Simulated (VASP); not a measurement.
Write the native input for VASP 6.6.1 that does the following.

```
Task                   : single point
Functional             : PBE
Dispersion             : D3(BJ)
Potentials or basis    : VASP PAW PBE potentials, release 64 (La, H)
Cutoff                 : 520 eV
k mesh                 : 2 × 2 × 2
Occupations            : fermi-dirac, width 0.05 eV
Spin                   : no spin polarisation
Dipole correction      : no
Further INCAR settings : LREAL = Auto; ALGO = Fast; EDIFF = 1e-06; NBANDS = 68
```

The structure of La8H15 (a cell with a defect) lies in POSCAR:

```
La8H15
1.0
    0.0000000000      5.7024600000      5.7024600000
    5.7024600000      0.0000000000      5.7024600000
    5.7024600000      5.7024600000      0.0000000000
La H
8 15
Direct
   -0.0075669097      0.0218589872     -0.0127401157
    0.0028145748      0.0004471754      0.5007224952
   -0.0083472747      0.5077282436      0.0035247946
   -0.0044103773      0.4792580746      0.5143131210
    0.5080614331     -0.0033669679     -0.0035774034
    0.4995037230      0.0079439400      0.5047646104
    0.5000385798      0.4948303013      0.0052871918
    0.4881577424      0.5123928971      0.4973818317
    0.1352749515      0.1320132013      0.1179140231
    0.3386433224      0.4028962939      0.3765918568
    0.1584666968      0.0179133216      0.6713681464
    0.1554066140      0.6168565847      0.1810972808
    0.3735054696      0.8841798101      0.3952329346
    0.1050599215      0.6820214434      0.5690000456
    0.3672713180      0.9321152625      0.8660735893
    0.5800303729      0.1119692203      0.1584754650
    0.8629345931      0.3570125875      0.4187578694
    0.6775847617      0.0977297517      0.6119639594
    0.9061001743      0.3603357148      0.8584716070
    0.6989965734      0.6679222651      0.1220350515
    0.8959115890      0.8365863154      0.3688408161
    0.6164532500      0.6062471284      0.6535951151
    0.8847848122      0.8705804162      0.8668101135
```

The input as run:

INCAR

```
  PREC = Accurate
  ENCUT = 520
  EDIFF = 1E-6
  ISMEAR = -1
  SIGMA = 0.05
  LREAL = Auto
  LASPH = T
  NELM = 100
  ALGO = Fast
  ISIF = 2
  LWAVE = F
  LCHARG = F
  GGA = PE
  IVDW = 12
  NBANDS = 68
```

KPOINTS

```
regular mesh
0
Gamma
  2 2 2
```

Potentials or basis: VASP PAW PBE potentials, release 64 (La, H).

Launch:

```console
$ cat potpaw_PBE.64/La/POTCAR potpaw_PBE.64/H/POTCAR > POTCAR
$ mpirun -np 1 vasp_std > vasp.out
```

Results of the run:

```yaml
Pressure: -1.7 GPa
Largest_force: 1.760 eV/Å
Band_gap_on_the_k_mesh: none (metal or under the smearing width)
Dispersion_energy_per_atom: -0.180 eV
```

Caveat: the k mesh is coarse (spacing up to 0.48 Å⁻¹), so the values aren't converged.

Run time: 20 min on 1 thread of Intel(R) Xeon(R) 6975P-C (Granite Rapids), with other jobs on the host, peak memory 0.55 GiB.
